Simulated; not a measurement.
**ThGe2Pd2 (database structure): how the settings move a single-point run**

Question: which choices in the input matter for ThGe2Pd2 (database structure)?

The COD entry's cell or inner coordinates are ideal or old and differ from later refinements, so a difference from it is no clean test against experiment.

Program: an electronic-structure code. Level of theory: reference: DFT PBE, plane waves, PAW, scalar-relativistic, no spin polarisation. These are calculated values, not measurements.

### Step 1. The starting structure

It takes space group I4/mmm (No. 139, tetragonal). The conventional cell has a = 4.267 Å, b = 4.267 Å, c = 10.038 Å, α = 90.00°, β = 90.00°, γ = 90.00°. Around Th (site symmetry 4/mmm) lie 8 Ge at 3.27 Å and 8 Pd at 3.29 Å. Around Pd (site symmetry -4m2) lie 4 Ge at 2.48 Å. Ge (site symmetry 4mm) has 4 Pd at 2.48 Å and 1 Ge at 2.51 Å as nearest neighbours.

Structure file:

```
CELL_PARAMETERS angstrom
0.00000 4.26698 0.00000
4.26698 0.00000 0.00000
2.13349 2.13349 -5.01904
ATOMIC_POSITIONS crystal
Th 0.00000 0.00000 0.00000
Pd 0.75000 0.25000 0.50000
Pd 0.25000 0.75000 0.50000
Ge 0.37500 0.37500 0.25000
Ge 0.62500 0.62500 0.75000
```

### Step 2. Reference

input.yaml

```yaml
crystal:
  lattice:
    - [0.0, 4.266977, 0.0]
    - [4.266977, 0.0, 0.0]
    - [2.133489, 2.133489, -5.019038]
  atoms:
    - { symbol: Th, position: [0.0, 0.0, 0.0] }
    - { symbol: Pd, position: [0.75, 0.25, 0.5] }
    - { symbol: Pd, position: [0.25, 0.75, 0.5] }
    - { symbol: Ge, position: [0.375, 0.375, 0.25] }
    - { symbol: Ge, position: [0.625, 0.625, 0.75] }
  symmetry: { tolerance: 0.0003 }
kpoints:
  mp_grid: { grid: [5, 5, 5], shift: [0, 0, 0] }
magnetization:
  spin_polarized: false
scf:
  occupations: { method: gaussian, width: 0.0256 }
hamiltonian:
  pseudopotentials: { kind: paw }
  xc: pbe
basis:
  ecutwfc: 420
output:
  forces: true
  stress: true
  eigenvalues: true
```

Run with:

```console
dft run input.yaml --threads 1 --pin off --max-ram 2560MiB --backend cpu --events-out ev --progress --plain --runs-dir out
```

What it wrote (excerpt; [...] marks lines left out):

```text
Warning: RAYON_NUM_THREADS=1 ignored (pool sized by the plan → 1); use --threads N
[...]
Pseudopotentials: kind: paw
Pseudopotential: Th, paw, valence charge 12, recommended cutoff 420 eV (normal), Th.paw
Pseudopotential: Pd, paw, valence charge 18, recommended cutoff 420 eV (normal), Pd.paw
Pseudopotential: Ge, paw, valence charge 14, recommended cutoff 420 eV (normal), Ge.paw
Functional definition: PBE
[...]
Crystal: 5 atoms, lattice volume = 91.382 Å³
Basis set: ecut = 420 eV, 1769 PW (Γ), exchange–correlation on 60×60×80 points (8 copies of the dense FFT grid, shifted against one another)
Bands: 46, of which v1, the nominal top of the filled ones, is band 38 counted from 1 (37 counted from 0)
Symmetry: 16 space group operations
Space group: I4/mmm (ITA 139), of the structure as read, at distance tolerance 1.4e-3 Å
k-points: 18 of 125
[...]
SCF iter   1: F=—  HF=-35773.186024 eV  |F-HF|=—  |Δ(HF+E_count)|=         —  Δρ=3.02e-3  dr2=9.71e-3  ethr=1.77e-3  ⟨swp⟩=5.9  Hψ=2874  notcnv=0
[...]
SCF iter   7: F=-35773.186335 eV  HF=-35773.186335 eV  |F-HF|=4.40e-9  |Δ(HF+E_count)|=   2.03e-8  Δρ=4.41e-6  dr2=1.09e-8  ethr=1.32e-10  ⟨swp⟩=6.7  Hψ=3037  notcnv=0
[...]
SCF converged after 7 iterations
Free energy (F): -35773.186335 eV
[...]
E sigma→0 (E₀):  -35773.185447 eV
Entropy (-TS):   -0.001777 eV (-0.355 meV/atom)
Fermi energy:    16.991467 eV
[...]
--- Forces (eV/Å), atoms counted from 1 ---
  atom   1  Th    -0.00000000    -0.00000000     0.00000000
  atom   2  Pd     0.00000000     0.00000000     0.00000000
  atom   3  Pd    -0.00000000    -0.00000000    -0.00000000
  atom   4  Ge    -0.00000004    -0.00000004     0.85163253
  atom   5  Ge     0.00000004     0.00000004    -0.85163253
[...]
--- Stress (GPa, compression-positive) ---
        8.986652      -0.000000       0.000000
       -0.000000       8.986652       0.000000
        0.000000       0.000000       7.067464
  P = ⅓ Tr σ = 8.3469 GPa (83.469 kbar)
--- Band table (eV; the first three rows and the last of 18) ---
[...]
```

It took 4.6 s on 1 thread of Arm Neoverse V1, shared host; peak memory 0.39 GiB.

### Step 3. Changed: starting moments, spin_polarized true, lower_state_search light, xc rpbe

input.yaml

```yaml
crystal:
  lattice:
    - [0.0, 4.266977, 0.0]
    - [4.266977, 0.0, 0.0]
    - [2.133489, 2.133489, -5.019038]
  atoms:
    - { symbol: Th, position: [0.0, 0.0, 0.0], spin: -1.0 }
    - { symbol: Pd, position: [0.75, 0.25, 0.5], spin: -1.0 }
    - { symbol: Pd, position: [0.25, 0.75, 0.5], spin: -2.0 }
    - { symbol: Ge, position: [0.375, 0.375, 0.25], spin: 4.0 }
    - { symbol: Ge, position: [0.625, 0.625, 0.75], spin: -4.0 }
  symmetry: { tolerance: 0.0003 }
kpoints:
  mp_grid: { grid: [5, 5, 5], shift: [0, 0, 0] }
magnetization:
  spin_polarized: true
scf:
  occupations: { method: gaussian, width: 0.0256 }
  lower_state_search: light
hamiltonian:
  pseudopotentials: { kind: paw }
  xc: rpbe
basis:
  ecutwfc: 420
output:
  forces: true
  stress: true
  eigenvalues: true
```

Run with:

```console
dft run input.yaml --threads 1 --pin off --max-ram 2560MiB --backend cpu --events-out ev --progress --plain --runs-dir out
```

What it wrote (excerpt; [...] marks lines left out):

```text
Warning: where an SCF of this run starts from atoms to list the orders of its open shells, Ge (site 3, from 0) starts with 2.00 μB on its 4p shell, in the place of the 4.00 μB that the deck gives it: its open shells can hold no more by Hund's first rule. To start from spheres of the given [...]
Warning: RAYON_NUM_THREADS=1 ignored (pool sized by the plan → 1); use --threads N
[...]
Pseudopotentials: kind: paw
Pseudopotential: Th, paw, valence charge 12, recommended cutoff 420 eV (normal), Th.paw
Pseudopotential: Pd, paw, valence charge 18, recommended cutoff 420 eV (normal), Pd.paw
Pseudopotential: Ge, paw, valence charge 14, recommended cutoff 420 eV (normal), Ge.paw
Functional definition: RPBE
[...]
Crystal: 5 atoms, lattice volume = 91.382 Å³
Basis set: ecut = 420 eV, 1769 PW (Γ), exchange–correlation on 60×60×80 points (8 copies of the dense FFT grid, shifted against one another)
Bands: 53, of which v1, the nominal top of the filled ones, is band 38 counted from 1 (37 counted from 0)
Symmetry: 4 space group operations
Space group: Imm2 (ITA 44), of the structure as read, at distance tolerance 1.4e-3 Å
[...]
WARN: the starting moments were not kept: the SCF closed with an absolute magnetisation of 3.1e-5 μB, where they sum to 12 μB in size (5 sites). That is at most 0.1 of that sum. Measured as dr2_m measures the in/out step, that magnetisation stands 8.2e-11 eV from none, at or under the [...]
SCF converged after 14 iterations
Magnetization: -0.0000 μB (38.0000 up, 38.0000 down)
Absolute magnetization: 0.0000 μB (∫|ρ↑−ρ↓|, with the PAW one-centre terms)
Spin contamination: 0.0000 ħ² per cell (⟨S²⟩ above its minimum at these occupations)
Per-site moments (μB) at R_I (Å): [(-5.096483372644662e-6, 1.3479328440321652), (-5.689882673192139e-6, 1.0209849641027244), (-5.586210015158658e-6, 1.0209849641027244), (-1.5877670797075897e-6, 1.0209849641027244), (-1.5125741544396202e-6, 1.0209849641027244)]
Free energy (F): -35818.009294 eV
[...]
E sigma→0 (E₀):  -35818.008401 eV
Entropy (-TS):   -0.001787 eV (-0.357 meV/atom)
Fermi energy:    17.088034 eV
[...]
--- Forces (eV/Å), atoms counted from 1 ---
  atom   1  Th     0.00000000     0.00000000    -0.00000157
  atom   2  Pd     0.00000000     0.00000000    -0.00000032
  atom   3  Pd     0.00000000     0.00000000    -0.00000034
  atom   4  Ge    -0.00000005    -0.00000005     0.94652067
  atom   5  Ge     0.00000005     0.00000005    -0.94652066
[...]
--- Stress (GPa, compression-positive) ---
       11.856346      -0.000000       0.000000
       -0.000000      11.856346       0.000000
        0.000000       0.000000       9.952230
  P = ⅓ Tr σ = 11.2216 GPa (112.216 kbar)
--- Band table (eV; the first three rows and the last of 54) ---
[...]
```

It took 2.5 min on 1 thread of Arm Neoverse V1, shared host; peak memory 0.58 GiB.

Total energies don't compare across a change of functional; the pressure goes from 8.3 to 11.2 GPa and the largest force goes from 0.85 to 0.95 eV/Å. The spin polarisation and search for lower states changed too. Cost: 14 SCF cycles against 7, 2.5 min against 4.6 s.

### Step 4. Changing settings: scf.algorithm direct_min, ecutwfc 22.0 Ry

Changes to input.yaml since step 2:

```diff
@@ -18,2 +18,3 @@
   occupations: { method: gaussian, width: 0.0256 }
+  algorithm: direct_min
 hamiltonian:
@@ -22,3 +23,3 @@
 basis:
-  ecutwfc: 420
+  ecutwfc: "22.0 Ry"
 output:
@@ -27 +28,5 @@
   eigenvalues: true
+  write_density: true
+  write_potential: true
+  elf: true
+  volumetric_format: npy
```

Run with:

```console
dft run input.yaml --threads 1 --pin off --max-ram 2560MiB --backend cpu --events-out ev --progress --plain --runs-dir out
```

What it wrote (excerpt; [...] marks lines left out):

```text
Warning: basis.ecutwfc = 299.325248705868 eV is below the records' recommended 420 eV, and the density's cutoff is lower with it unless basis.ecutrho_ratio is high enough to keep the records' density cutoff: compare with a run at a higher cutoff
Warning: RAYON_NUM_THREADS=1 ignored (pool sized by the plan → 1); use --threads N
[...]
Pseudopotentials: kind: paw
Pseudopotential: Th, paw, valence charge 12, recommended cutoff 420 eV (normal), Th.paw
Pseudopotential: Pd, paw, valence charge 18, recommended cutoff 420 eV (normal), Pd.paw
Pseudopotential: Ge, paw, valence charge 14, recommended cutoff 420 eV (normal), Ge.paw
Functional definition: PBE
[...]
Crystal: 5 atoms, lattice volume = 91.382 Å³
Basis set: ecut = 299.325248705868 eV, 1075 PW (Γ), exchange–correlation on 50×50×72 points (8 copies of the dense FFT grid, shifted against one another)
Bands: 46, of which v1, the nominal top of the filled ones, is band 38 counted from 1 (37 counted from 0)
Symmetry: 16 space group operations
[...]
SCF iter   7: F=-35772.403399 eV  HF=-35772.403399 eV  |F-HF|=2.40e-10  |Δ(HF+E_count)|=   2.67e-8  Δρ=3.75e-7  dr2=1.81e-10  ethr=1.33e-11  ⟨swp⟩=3.6  Hψ=1813  notcnv=0
[...]
SCF converged after 7 iterations
Stability not checked: this state was not tested for a lower state beside it, because a direct minimisation reached the state, and no test of it is asked (direct_minimisation; see scf.lower_state_search)
Free energy (F): -35772.403399 eV
[...]
E sigma→0 (E₀):  -35772.402505 eV
Entropy (-TS):   -0.001787 eV (-0.357 meV/atom)
Fermi energy:    16.984017 eV
[...]
--- Forces (eV/Å), atoms counted from 1 ---
  atom   1  Th    -0.00000000    -0.00000000     0.00000000
  atom   2  Pd     0.00000000     0.00000000     0.00000000
  atom   3  Pd    -0.00000000    -0.00000000    -0.00000000
  atom   4  Ge    -0.00000004    -0.00000004     0.86467392
  atom   5  Ge     0.00000004     0.00000004    -0.86467392
[...]
--- Stress (GPa, compression-positive) ---
        8.958102      -0.000000       0.000000
       -0.000000       8.958102       0.000000
        0.000000       0.000000       7.270428
  P = ⅓ Tr σ = 8.3955 GPa (83.955 kbar)
--- Band table (eV; the first three rows and the last of 18) ---
[...]
```

Run time: 16 s. Hardware: 1 thread of Arm Neoverse V1, shared host; peak memory 0.44 GiB.

Changing the solver and cutoff moves the energy by +156.6 meV/atom. The lower cutoff gives the higher energy: the smaller basis describes the state less well. The log warns that the cutoff is under what these potentials recommend, so the shift is basis error. These settings are too coarse to quote as the system's properties.

### Step 5. Changed: ecutrho_ratio 9

Changes to input.yaml since step 2:

```diff
@@ -23,2 +23,3 @@
   ecutwfc: 420
+  ecutrho_ratio: 9
 output:
@@ -27 +28,5 @@
   eigenvalues: true
+  write_density: true
+  write_potential: true
+  elf: true
+  volumetric_format: npy
```

Run with:

```console
dft run input.yaml --threads 1 --pin off --max-ram 2560MiB --backend cpu --events-out ev --progress --plain --runs-dir out
```

What it wrote (excerpt; [...] marks lines left out):

```text
Warning: RAYON_NUM_THREADS=1 ignored (pool sized by the plan → 1); use --threads N
[...]
Pseudopotentials: kind: paw
Pseudopotential: Th, paw, valence charge 12, recommended cutoff 420 eV (normal), Th.paw
Pseudopotential: Pd, paw, valence charge 18, recommended cutoff 420 eV (normal), Pd.paw
Pseudopotential: Ge, paw, valence charge 14, recommended cutoff 420 eV (normal), Ge.paw
Functional definition: PBE
[...]
Crystal: 5 atoms, lattice volume = 91.382 Å³
Basis set: ecut = 420 eV, 1769 PW (Γ), exchange–correlation on 90×90×120 points (8 copies of the dense FFT grid, shifted against one another)
Bands: 46, of which v1, the nominal top of the filled ones, is band 38 counted from 1 (37 counted from 0)
Symmetry: 16 space group operations
Space group: I4/mmm (ITA 139), of the structure as read, at distance tolerance 1.4e-3 Å
k-points: 18 of 125
[...]
SCF iter   1: F=—  HF=-35773.186028 eV  |F-HF|=—  |Δ(HF+E_count)|=         —  Δρ=3.04e-3  dr2=9.71e-3  ethr=1.77e-3  ⟨swp⟩=5.9  Hψ=2863  notcnv=0
[...]
SCF iter   6: F=-35773.186314 eV  HF=-35773.186314 eV  |F-HF|=7.95e-8  |Δ(HF+E_count)|=   1.12e-7  Δρ=1.14e-5  dr2=9.28e-8  ethr=1.32e-10  ⟨swp⟩=10.4  Hψ=6096  notcnv=0
[...]
SCF converged after 6 iterations
Free energy (F): -35773.186314 eV
[...]
E sigma→0 (E₀):  -35773.185425 eV
Entropy (-TS):   -0.001777 eV (-0.355 meV/atom)
Fermi energy:    16.991453 eV
[...]
--- Forces (eV/Å), atoms counted from 1 ---
  atom   1  Th     0.00000000     0.00000000     0.00000000
  atom   2  Pd     0.00000000     0.00000000     0.00000000
  atom   3  Pd    -0.00000000    -0.00000000    -0.00000000
  atom   4  Ge    -0.00000004    -0.00000004     0.85163095
  atom   5  Ge     0.00000004     0.00000004    -0.85163095
[...]
--- Stress (GPa, compression-positive) ---
        8.986346      -0.000000       0.000000
       -0.000000       8.986346       0.000000
        0.000000       0.000000       7.067554
  P = ⅓ Tr σ = 8.3467 GPa (83.467 kbar)
--- Band table (eV; the first three rows and the last of 18) ---
[...]
```

It took 6.6 s on 1 thread of Arm Neoverse V1, shared host; peak memory 0.49 GiB.

Changing the numerical grids leaves the energy as it was (0.0 meV/atom).

### Step 6. Changed: n_extra_bands 8, dispersion d3bj

Changes to input.yaml since step 2:

```diff
@@ -18,2 +18,3 @@
   occupations: { method: gaussian, width: 0.0256 }
+  n_extra_bands: 8
 hamiltonian:
@@ -21,2 +22,3 @@
   xc: pbe
+  dispersion: d3bj
 basis:
```

Run with:

```console
dft run input.yaml --threads 1 --pin off --max-ram 2560MiB --backend cpu --events-out ev --progress --plain --runs-dir out
```

What it wrote (excerpt; [...] marks lines left out):

```text
Warning: RAYON_NUM_THREADS=1 ignored (pool sized by the plan → 1); use --threads N
scf.n_extra_bands = 8 over 38 filled bands (N_el = 76.0): the run solves 46 bands
[...]
Pseudopotentials: kind: paw
Pseudopotential: Th, paw, valence charge 12, recommended cutoff 420 eV (normal), Th.paw
Pseudopotential: Pd, paw, valence charge 18, recommended cutoff 420 eV (normal), Pd.paw
Pseudopotential: Ge, paw, valence charge 14, recommended cutoff 420 eV (normal), Ge.paw
Functional definition: PBE
[...]
Crystal: 5 atoms, lattice volume = 91.382 Å³
Basis set: ecut = 420 eV, 1769 PW (Γ), exchange–correlation on 60×60×80 points (8 copies of the dense FFT grid, shifted against one another)
Bands: 46, of which v1, the nominal top of the filled ones, is band 38 counted from 1 (37 counted from 0)
Symmetry: 16 space group operations
Space group: I4/mmm (ITA 139), of the structure as read, at distance tolerance 1.4e-3 Å
[...]
SCF iter   7: F=-35775.853058 eV  HF=-35775.853058 eV  |F-HF|=4.45e-9  |Δ(HF+E_count)|=   2.02e-8  Δρ=4.43e-6  dr2=1.09e-8  ethr=1.32e-10  ⟨swp⟩=7.4  Hψ=3152  notcnv=0
[...]
SCF converged after 7 iterations
Free energy (F): -35775.853058 eV
[...]
E sigma→0 (E₀):  -35775.852169 eV
Entropy (-TS):   -0.001777 eV (-0.355 meV/atom)
Fermi energy:    16.991467 eV
[...]
--- Forces (eV/Å), atoms counted from 1 ---
  atom   1  Th    -0.00000000    -0.00000000     0.00000000
  atom   2  Pd     0.00000000     0.00000000     0.00000000
  atom   3  Pd    -0.00000000    -0.00000000    -0.00000000
  atom   4  Ge    -0.00000004    -0.00000004     0.86015766
  atom   5  Ge     0.00000004     0.00000004    -0.86015766
[...]
--- Stress (GPa, compression-positive) ---
        4.152830      -0.000000       0.000000
       -0.000000       4.152830       0.000000
        0.000000       0.000000       2.332617
  P = ⅓ Tr σ = 3.5461 GPa (35.461 kbar)
--- Band table (eV; the first three rows and the last of 18) ---
[...]
```

It took 4.5 s on 1 thread of Arm Neoverse V1, shared host; peak memory 0.39 GiB.

The energy moves by -533.3 meV/atom, nearly all of it the dispersion term itself (-533.3 meV/atom); that offset belongs to the model and is no gain or loss of stability; the pressure goes from 8.3 to 3.5 GPa.

### Step 7. All runs together

```
                                                                        run     ending                                     energy change  pressure (GPa)  gap (eV)  force (eV/Å)  cycles     time
                                                                  reference  converged                                                 0             8.3      0.00          0.85       7    4.6 s
1: starting moments, spin_polarized true, lower_state_search light, xc rpbe  converged                                    not comparable            11.2      0.00          0.95      14  2.5 min
                               2: scf.algorithm direct_min, ecutwfc 22.0 Ry  converged                                   +156.6 meV/atom             8.4      0.00          0.86       7     16 s
                                                         3: ecutrho_ratio 9  converged                                      0.0 meV/atom             8.3      0.00          0.85       6    6.6 s
                                        4: n_extra_bands 8, dispersion d3bj  converged  -533.3 meV/atom (offset of the dispersion model)             3.5      0.00          0.86       7    4.5 s
```

Times don't compare one to one where runs were asked for different outputs or read a saved state (see the inputs); cycles may leave out searches for a lower state.

Residual by cycle in the longest SCF loop of each run; runs are numbered as in the table. The quantity is the density residual dr2, in eV.

```
cycle  reference    run 1    run 2    run 3    run 4
    1    0.00971      114    0.013  0.00971  0.00971
    2    0.00162    0.947   0.0133  0.00162  0.00162
    3     3.5e-4    0.339  0.00155   3.5e-4   3.5e-4
    5     1.4e-6   0.0142   8.3e-7   1.4e-6   1.4e-6
    6     1.0e-7   8.3e-4   3.7e-8   9.3e-8   1.0e-7
    7     1.1e-8   2.2e-4  1.8e-10        -   1.1e-8
    8          -   3.5e-5        -        -        -
    9          -   3.7e-6        -        -        -
   10          -   1.1e-6        -        -        -
   12          -   4.0e-9        -        -        -
   13          -  9.8e-10        -        -        -
   14          -  8.1e-10        -        -        -
```

Of the converged runs whose energies compare with the reference's, «scf.algorithm direct_min, ecutwfc 22.0 Ry» moves the energy most (+156.6 meV/atom). Run 2 ran under the cutoff that the potentials recommend, as the log warns, so basis error is mixed into its values.

Caveats on the reference run: its mesh is coarse for a cell with so small a gap or none.
